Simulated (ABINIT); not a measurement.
The system is BaO.

```
CELL_PARAMETERS angstrom
0.00000 2.75000 2.75000
2.75000 0.00000 2.75000
2.75000 2.75000 0.00000
ATOMIC_POSITIONS crystal
Ba 0.00000 0.00000 0.00000
O 0.50000 0.50000 0.50000
```

Program: ABINIT 10.8.3 (patched build). Alike in all runs: task single point; potentials or basis JTH PAW PBE v2.0; no spin polarisation; cell as given; k mesh 8 × 8 × 8; cutoff (eV) 762; smearing fermi-dirac 0.05 eV.

Question: Order these runs on this cell by their pressure, lowest first.
A. level LDA
B. level AM05
C. level revPBE
D. level PBE

Answer: A (-1.6 GPa), B (1.7 GPa), D (4.2 GPa), C (6.1 GPa).

Caveats: this set's barium file shifts pressures by 1.5 GPa and gaps by 0.1 eV against other sets; the PAW data sets were made with another functional, which shifts forces and pressure a little (some runs).

Cost: 4 timed runs behind this (inputs of 2 atoms) needed 19 to 36 s of wall time each, on one thread of Intel Xeon Platinum 8488C (Sapphire Rapids). The hosts were shared, so the times are rough.
